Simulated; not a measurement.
Structure: a 14-atom cell of Hf3N4 (Fd-3m) from a materials database, at its r2SCAN minimum. Space group Fd-3m (No. 227), cubic; conventional cell a = 9.043 Å, 13.20 Å³ an atom. Hf is surrounded by 6 N at 2.19 Å; Hf is surrounded by 4 N at 2.08 Å; N is surrounded by 4 Hf at 2.08–2.19 Å.

```xyz
14
Lattice="0.0000 4.5214 4.5214 4.5214 0.0000 4.5214 4.5214 4.5214 0.0000" Properties=species:S:1:pos:R:3 pbc="T T T"
Hf    3.3911    3.3911    5.6518
Hf    5.6518    5.6518    5.6518
Hf    2.2607    2.2607    2.2607
Hf    3.3911    5.6518    3.3911
Hf    0.0000    0.0000    0.0000
Hf    5.6518    3.3911    3.3911
N     5.7218    5.7218    7.8425
N     5.7218    7.8425    5.7218
N     7.8425    5.7218    5.7218
N     7.8425    7.8425    7.8425
N     3.4611    3.4611    3.4611
N     3.4611    5.5818    5.5818
N     5.5818    5.5818    3.4611
N     5.5818    3.4611    5.5818
```

4 runs of the program on this cell differ in the functional (and in the settings that go with it). Levels are in eV from each run's valence top; v1 is the last filled band, c1 the first empty one.

Run A, mean stress +0.2 GPa (compression positive):
```tsv
point	v2	v1	c1	c2
Γ	-0.16	-0.16	2.62	2.62
X	0.00	0.00	4.55	4.55
U	-0.59	-0.18	4.33	5.00
```

Run B, mean stress +0.1 GPa (compression positive):
```tsv
point	v2	v1	c1	c2
Γ	-0.17	-0.17	1.93	1.93
X	0.00	0.00	3.82	3.82
U	-0.58	-0.18	3.61	4.27
```

Run C, mean stress 0.0 GPa (compression positive):
```tsv
point	v2	v1	c1	c2
Γ	-0.16	-0.16	1.29	1.29
X	0.00	0.00	3.05	3.05
U	-0.55	-0.17	2.86	3.48
```

Run D, mean stress +3.4 GPa (compression positive):
```tsv
point	v2	v1	c1	c2
Γ	-0.16	-0.16	0.90	0.90
X	0.00	0.00	2.64	2.64
U	-0.55	-0.17	2.47	3.07
```

Q: Match the runs to PBE, r2SCAN, HSE06, PBE0.

A: A is PBE0, B is HSE06, C is r2SCAN, D is PBE. In order of the gap: PBE 0.90, r2SCAN 1.29, HSE06 1.93, PBE0 2.62 eV.

Calculated for a static, non-magnetic cell.

Spin-orbit coupling is left out, which matters wherever the heavy atoms make up the band edges.

The program warns that its thresholds are loose for a hybrid's stress.

The meshes of the hybrids are coarse, so their gaps aren't converged to the digits shown.

Wall-clock times with 14 atoms in the input: r2SCAN single point, 4.3 s; r2SCAN relaxation, 9.4 s; PBE band structure, 11 s; PBE relaxation, 12 s; HSE06 single point, 2.2 min; PBE0 single point, 2.3 min. They ran on one NVIDIA H100 GPU, with 2 threads of AMD EPYC 7R13 (Zen 3). Each time covers all that its run computed. The hosts were shared, so the times are rough. The program was a development build.
